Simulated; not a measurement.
CaCd: what symmetry allows forces and stress to be

```yaml
crystal:
  lattice:
    - [3.73559, 0.00000, 0.00000]
    - [0.00000, 4.09869, 0.10948]
    - [0.00000, 0.10948, 3.77616]
  atoms:
    - { symbol: Ca, position: [0.03938, 0.00000, 0.00000] }
    - { symbol: Cd, position: [0.46062, 0.50000, 0.50000] }
```

Theory: DFT PBE, scalar-relativistic, plane waves, PAW.

Plane waves to 420 eV, a k mesh through Γ of 10×10×10 on the computed 2-atom cell and Gaussian smearing (0.10 eV); no spin polarisation.

This distorted cell has space group P2, with 2 operations.

Q: Without a calculation: in which directions can each atom feel a force?

A: A force must be left unchanged by every operation that keeps its atom in place, so it lies in the space that those operations leave fixed. Atoms that the group maps onto each other feel forces of one size.
```json
{"atom": "Ca1", "site symmetry": "2", "operations at the site": "2", "equivalent to atom": "1", "allowed force (Cartesian)": "along (1.00, 0.00, 0.00)"}
{"atom": "Cd2", "site symmetry": "2", "operations at the site": "2", "equivalent to atom": "2", "allowed force (Cartesian)": "along (1.00, 0.00, 0.00)"}
```

That leaves 2 independent force components of 6, tied by 1 condition that the forces sum to zero, so 1 remains. A relaxation in this cell that keeps the symmetry moves the atoms in these directions alone.

Q: And the stress tensor?

A: It must be invariant under the point group, which leaves 4 independent components: xz, xy vanish.

Q: Do the computed values obey this?

A: Yes. Forces (eV/Å):
```
Ca1 -0.568  0.000  0.000
Cd2  0.568  0.000  0.000
```

Stress (GPa, compression positive, xx yy zz yz xz xy): 0.68 -0.69 0.95 -1.86 0.00 0.00. The program imposes the same operations on density, forces and stress, so this confirms the analysis and is no independent test of the calculation.

Timing: the PBE single point behind this (2 atoms in its input) needed 44 s of wall time on one thread (processor not recorded). Command: `dft run input.yaml --threads 1 --pin off --max-ram 1331MiB --backend cpu --events-out ev --progress --plain --runs-dir out`. The program was a development build.
